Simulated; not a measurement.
# Zn: the effect of target pressure

Crystal: Zn.

```
Zn
1.0
     0.00000    1.96478    1.96478
     1.96478    0.00000    1.96478
     1.96478    1.96478    0.00000
Zn
1
Direct
  0.00000 0.00000 0.00000
```

This isn't the form of Zn at room conditions, which is hcp.

Alike in all runs:

```yaml
Program: an electronic-structure code
Task: relaxation of cell and atoms
Functional: PBEsol
Potentials_or_basis: built-in PAW
Cutoff: "420 eV (not typed: the program's choice for these potentials)"
k_mesh: 12 × 12 × 12
Occupations: fermi-dirac, width 0.05 eV
Spin: no spin polarisation
```

Each run relaxes the cell or the atoms first.

| target pressure | relaxed volume (Å³/atom) |
| --- | --- |
| 0 GPa | 14.10 |
| 2 GPa | 13.79 |
| 5 GPa | 13.40 |
| 10 GPa | ? |
| 20 GPa | 12.12 |
| 30 GPa | 11.54 |

Q: What does the run with target pressure 10 GPa give?

A: Relaxed volume 12.89 Å³/atom.

Worked out: In Murnaghan's law V^(-B') rises as a straight line in P. The other rows fit best with B' = 4.8, V0 = 14.09 Å³/atom and B0 = 90 GPa, which gives 12.89 Å³/atom at 10 GPa, against the run's 12.89.

Caveats: the plane-wave basis is chosen anew once the cell has moved, so the energies of steps on either side of that aren't comparable; the PAW data sets come from PBE, with cores solved anew for the run's functional, which leaves a small shift of forces and pressure; the volume moved by over 15 % (some runs).

Run times: 6 timed runs behind this (PBEsol cell relaxation) took 3 to 4.1 s of wall time each (median 3.4 s), on 2 threads of AMD EPYC 7R43 (Zen 3). Launch command: `dft run input.yaml --threads 2 --pin off --max-ram 5632MiB --backend cpu --events-out ev --progress --plain --runs-dir out`. The hosts were shared, and the program was a development build.
